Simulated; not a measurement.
## Magnetic orders of VPbO3

Method: DFT PBE, scalar-relativistic, plane waves, PAW.

```xyz
5
Lattice="3.9326 0.0000 0.0000 0.0000 3.9326 0.0000 0.0000 0.0000 3.9326" Properties=species:S:1:pos:R:3 pbc="T T T"
V     1.9663    1.9663    1.9663
Pb    0.0000    0.0000    0.0000
O     0.0000    1.9663    1.9663
O     1.9663    1.9663    0.0000
O     1.9663    0.0000    1.9663
```

```json
{
  "plane-wave cutoff": "420 eV",
  "Γ-centred k-mesh": "10×10×10",
  "occupation rule": "Gaussian smearing, 0.1 eV",
  "list of starting moments (μB, in atom order)": "2 0 0 0 0",
  "check for lower electronic states after the SCF": "off"
}
```

All runs keep this geometry, which isn't relaxed for the lowest state (largest force there 0.000 eV/Å, pressure -4.8 GPa) and needn't be a stable compound; relaxing each order can shift differences of a few meV. A propagation vector, in units of the reciprocal vectors, doubles the cell, which takes an equally dense mesh. The large starts are 3.5 0 0 0 0 μB. The small starts are 0.5 0 0 0 0 μB. No Hubbard U is used, and semilocal functionals often make open-shell oxides metallic. Site moments are spin moments in atom-centred spheres that scale with the neighbour distance. The states are those that the runs reached from these starts; a lower one can exist.

| start | ends | energy above lowest (meV/atom) | site moments (μB) | gap on mesh (eV) | P (GPa) |
| --- | --- | --- | --- | --- | --- |
| no spin | non-magnetic | 3.88 | none over 0.05 | metal | -5.0 |
| ferromagnetic | ferromagnetic | 0.00 | V +0.37 | metal | -4.8 |
| large parallel starting moments | ferromagnetic | 0.00 | V +0.37 | metal | -4.8 |
| antiferromagnetic, doubled cell, propagation vector (0, 0, 1/2) | antiferromagnetic | 1.13 | V +0.45, V -0.45 | metal | -4.6 |
| antiferromagnetic, doubled cell, propagation vector (0, 1/2, 1/2) | antiferromagnetic | 3.23 | V +0.36, V -0.36 | metal | -4.7 |
| antiferromagnetic, doubled cell, propagation vector (1/2, 1/2, 1/2) | non-magnetic | 3.88 | none over 0.05 | metal | -5.0 |
| small parallel starting moments | ferromagnetic | 0.00 | V +0.37 | metal | -4.8 |

Symmetry holds off the tilts and polar distortions that many cubic perovskites undergo.

Cost: 7 runs of about 5.2 core-minutes in all, on AMD EPYC 7B13 (Zen 3) (shared hosts).